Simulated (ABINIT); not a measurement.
BeSe:

```
Se Be
1.0
     0.00000    2.53500    2.53500
     2.53500    0.00000    2.53500
     2.53500    2.53500    0.00000
Se Be
1 1
Cartesian
  3.8025 3.8025 3.8025
  0.0000 0.0000 0.0000
```

Base run:

| Property | Result |
| --- | --- |
| Program | ABINIT 10.8.3 (patched build) |
| Functional | PBE |
| Potentials or basis | JTH PAW PBE v2.0 |
| Cutoff | 435 eV |
| k mesh | 7 × 7 × 7 |
| Occupations | fermi-dirac, width 0.05 eV |
| Spin | no spin polarisation |

Its results: band gap on the k mesh 2.66 eV, indirect (least direct gap 4.71 eV).

**Question.** The run is repeated on the same cell with these changes: functional from PBE to PBEsol. What comes out?

**Answer.** Band gap on the k mesh 2.51 eV, indirect (least direct gap 4.56 eV).

Caveats: an odd mesh through Γ misses points on the zone boundary, where band edges often lie.

Wall time of the runs with 2 atoms in the input: PBE single point, 6.2 s on one thread of Arm Neoverse V1; PBEsol single point, 7.2 s on one thread of Arm Neoverse V2. The times give a sense of scale, and aren't a controlled comparison. The hosts were shared, so the times are rough.
